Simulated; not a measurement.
Computed with DFT PBE, scalar-relativistic, plane waves, PAW. All cells share a 420 eV cutoff and Γ-centred k meshes spaced at most about 0.3 Å⁻¹ (about 0.25 or finer for metals, 2π included). No spin polarisation.

Temperature and zero-point effects are left out.

Two forms of HfB2 were relaxed alike.

1.

```
CELL_PARAMETERS angstrom
3.07887 0.00000 0.00000
0.00000 5.04988 0.00000
0.00000 0.00000 4.52671
ATOMIC_POSITIONS crystal
Hf 0.00000 0.00000 0.88105
Hf 0.50000 0.50000 0.11895
B 0.00000 0.81585 0.39975
B 0.00000 0.18415 0.39975
B 0.50000 0.31585 0.60025
B 0.50000 0.68415 0.60025
```

2.

```
CELL_PARAMETERS angstrom
3.14506 0.00000 0.00000
-1.57253 2.72370 0.00000
0.00000 0.00000 3.48730
ATOMIC_POSITIONS crystal
Hf 0.00000 0.00000 0.00000
B 0.33333 0.66667 0.50000
B 0.66667 0.33333 0.50000
```

Question: Which form is favoured at zero pressure, and by what margin per atom?

Answer: Cell 2 is lower, by 0.86 eV/atom. Cell 1 has space group Pmmn (No. 59), 11.7 Å³/atom and no gap on its mesh; cell 2 has the AlB2 type, space group P6/mmm (No. 191), 10.0 Å³/atom and no gap. Counting B atoms around Hf (those within 1.25 times the shortest such distance or 1.15 times the sum of covalent radii), cell 1 has Hf 8 and cell 2 has Hf 12. Cell 1 and cell 2 both hold B–B nets. The denser one is the lower, and pressure would at first widen the difference. In cell 1, around Hf lie 2 B at 2.37 Å, 6 B at 2.53–2.56 Å and 6 Hf at 3.08–3.15 Å; B has 3 B at 1.86–1.91 Å, 1 Hf at 2.37 Å and 3 Hf at 2.53–2.56 Å. In cell 2, Hf is surrounded by 12 B at 2.52 Å and 6 Hf at 3.15 Å; B has 3 B at 1.82 Å and 6 Hf at 2.52 Å. Origin: cell 1, invented; cell 2, reached from a cell as deposited in COD, among other starts.

Spin–orbit coupling, which can matter for Hf, is left out. Cells relaxed within their symmetry can be saddle points.
